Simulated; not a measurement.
A plane-wave DFT run (scalar-relativistic PAW potentials unless the input names others): input and command.

```yaml
crystal:
  lattice:
    - [2.88708529, -1.66704747, 0.00154559]
    - [2.88708529, 1.66704747, 0.00154559]
    - [-0.0006637, 0.0, 4.06823546]
  atoms:
    - { symbol: Te, position: [0.6671239553, 0.6671239553, 0.7081924924] }
    - { symbol: Te, position: [0.3328760447, 0.3328760447, 0.2918075076] }
    - { symbol: Au, position: [0.0, 0.0, 0.0] }
basis:
  ecutwfc: 420
kpoints:
  mp_grid: { grid: [12, 12, 8] }
hamiltonian:
  xc: pbe
  dispersion: d3bj
scf:
  occupations: { method: gaussian, width: 0.1 }
  max_iter: 80
output:
  forces: true
  eigenvalues: true
  stress: true
```

```bash
dft run input.yaml --threads 2 --pin off --max-ram 5632MiB --backend cpu --events-out ev --progress --plain --runs-dir out
```

Abridged log:
```
Basis set: ecut = 420 eV, 769 PW (Γ), exchange–correlation on 48×48×60 points (8 copies of the dense FFT grid, shifted against one another)
Bands: 31, of which v1, the nominal top of the filled ones, is band 26 counted from 1 (25 counted from 0)
Symmetry: 4 space group operations
k-points: 320 of 1152
SCF iter   1: F=—  HF=-27093.421629 eV  |F-HF|=—  |Δ(HF+E_count)|=         —  Δρ=1.29e-2  dr2=2.80e-2  ethr=1.77e-3  ⟨swp⟩=6.5  Hψ=42861  notcnv=0
SCF iter   2: F=—  HF=-27093.418085 eV  |F-HF|=—  |Δ(HF+E_count)|=   3.54e-3  Δρ=6.83e-3  dr2=6.65e-3  ethr=5.50e-5  ⟨swp⟩=1.9  Hψ=13859  notcnv=0
SCF iter   3: F=—  HF=-27093.417439 eV  |F-HF|=—  |Δ(HF+E_count)|=   6.46e-4  Δρ=1.18e-3  dr2=3.82e-4  ethr=1.30e-5  ⟨swp⟩=2.0  Hψ=12242  notcnv=0
SCF iter   4: F=—  HF=-27093.417362 eV  |F-HF|=—  |Δ(HF+E_count)|=   7.67e-5  Δρ=1.87e-4  dr2=2.09e-5  ethr=7.50e-7  ⟨swp⟩=2.1  Hψ=12168  notcnv=0
SCF iter   5: F=—  HF=-27093.417355 eV  |F-HF|=—  |Δ(HF+E_count)|=   7.04e-6  Δρ=5.45e-5  dr2=1.06e-6  ethr=4.09e-8  ⟨swp⟩=2.7  Hψ=15623  notcnv=0
SCF iter   6: F=-27093.417355 eV  HF=-27093.417355 eV  |F-HF|=1.60e-8  |Δ(HF+E_count)|=   3.68e-7  Δρ=1.48e-5  dr2=5.88e-8  ethr=1.96e-10  ⟨swp⟩=8.7  Hψ=48420  notcnv=0
SCF 1 converged in 6 iterations: F = -27093.417355 eV  dr2 = 5.88e-8
SCF converged after 6 iterations
Free energy (F): -27093.417355 eV
Harris-Foulkes:  -27093.417355 eV  (|F-HF|=1.60e-8)
Internal energy: -27093.412348 eV  (E = F + TS)
E sigma→0 (E₀):  -27093.414851 eV
Entropy (-TS):   -0.005007 eV (-1.669 meV/atom)
Fermi energy:    31.749023 eV
  E_disp       = -3.135247  (pairwise vdW)
--- Forces (eV/Å), atoms counted from 1 ---
  atom   1  Te    -0.12389122     0.00000000    -8.73737163
  atom   2  Te     0.12389122     0.00000000     8.73737163
  atom   3  Au     0.00000000     0.00000000     0.00000000
--- Stress (GPa, compression-positive) ---
      301.518643       0.000000       0.256125
        0.000000     300.835906       0.000000
        0.256125       0.000000     259.087848
  P = ⅓ Tr σ = 287.1475 GPa (2871.475 kbar)
```

Problem. The run was meant for a cell not far from equilibrium. Find the fault.

Solution. The fault is a lattice far too small (lattice vectors times 0.800). The run converged all the same, with an energy at zero smearing 5867 meV/atom above the reference's, pressure 287.15 GPa, largest force 8.738 eV/Å, no gap on the mesh, so convergence alone doesn't show that an input is right. A reference run of the cell with lattice vectors 3.6089 -2.0838 0.0019; 3.6089 2.0838 0.0019; -0.0008 0.0000 5.0853 Å and the atoms in their places converged with pressure 0.00 GPa, largest force 0.001 eV/Å, no gap on the mesh.

Spin-orbit coupling is left out, which matters for the bands of heavy elements.

The run took 9.4 s on 2 threads of Arm Neoverse V1, on a shared host, peak memory 0.54 GiB.
